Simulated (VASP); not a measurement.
Write the native input for VASP 6.6.1 that does the following.

```
Task                   : relaxation of cell and atoms
Functional             : PBE
Potentials or basis    : VASP PAW PBE potentials, release 64 (Fe, Ni)
Cutoff                 : 600 eV
k mesh                 : 6 × 6 × 6
Occupations            : gaussian, width 0.1 eV
Spin                   : collinear spin, typed start
Starting moments       : [2.93, 0.8] μB
Dipole correction      : no
Further INCAR settings : ALGO = Normal; EDIFF = 1e-06; IBRION = 2; EDIFFG = -0.04; NSW = 60; ISIF = 3
```

The structure of FeNi lies in POSCAR:

```
FeNi
1.0
    2.5121800000      0.0000000000      0.0000000000
    0.0000000000      2.5121800000      0.0000000000
    0.0000000000      0.0000000000      3.5307590000
Fe Ni
1 1
Direct
    0.0000000000      0.0000000000      0.0000000000
    0.5000000000      0.5000000000      0.5000000000
```

The cell is a database's computed one.

These files were run (other wordings do the same):

INCAR

```
ALGO = Normal
EDIFF = 1E-6
EDIFFG = -0.04
ENCUT = 600
GGA = PE
IBRION = 2
ISIF = 3
ISMEAR = 0
ISPIN = 2
LASPH = T
LCHARG = F
LMAXMIX = 4
LORBIT = 11
LREAL = F
LWAVE = F
MAGMOM = 2.93 0.8
NELM = 150
NSW = 60
PREC = Accurate
SIGMA = 0.1
```

KPOINTS

```
k-points
0
Gamma
  6 6 6
```

Potentials or basis: VASP PAW PBE potentials, release 64 (Fe, Ni).

Command:

```bash
$ cat potpaw_PBE.64/Fe/POTCAR potpaw_PBE.64/Ni/POTCAR > POTCAR
$ mpirun -np 1 vasp_std > vasp.out
```

It gave:

```
Relaxed volume                                        : 11.35 Å³/atom
Relaxed cell                                          : a = 2.519 Å, b = 2.519 Å, c = 3.578 Å, α = 90.00°, β = 90.00°, γ = 90.00°
Space group after relaxing (to 0.05 Å)                : P4/mmm (No. 123)
Energy gained by relaxing                             : 3.0 meV/atom
Ionic steps                                           : 4
Pressure after relaxing                               : -0.1 GPa
Band gap on the k mesh                                : none (metal or under the smearing width)
Net moment                                            : 3.34 μB per cell
Site moments                                          : Fe +2.69; Ni +0.66 μB
Valence electrons inside the program's atomic spheres : Fe 7.15; Ni 9.35
```

Caveat: the k mesh is coarse (spacing up to 0.42 Å⁻¹), so the values aren't converged.

It took 79 s on 1 thread of Intel(R) Xeon(R) Platinum 8259CL CPU @ 2.50GHz (Skylake/Cascade Lake), on a shared host, peak memory 0.16 GiB.
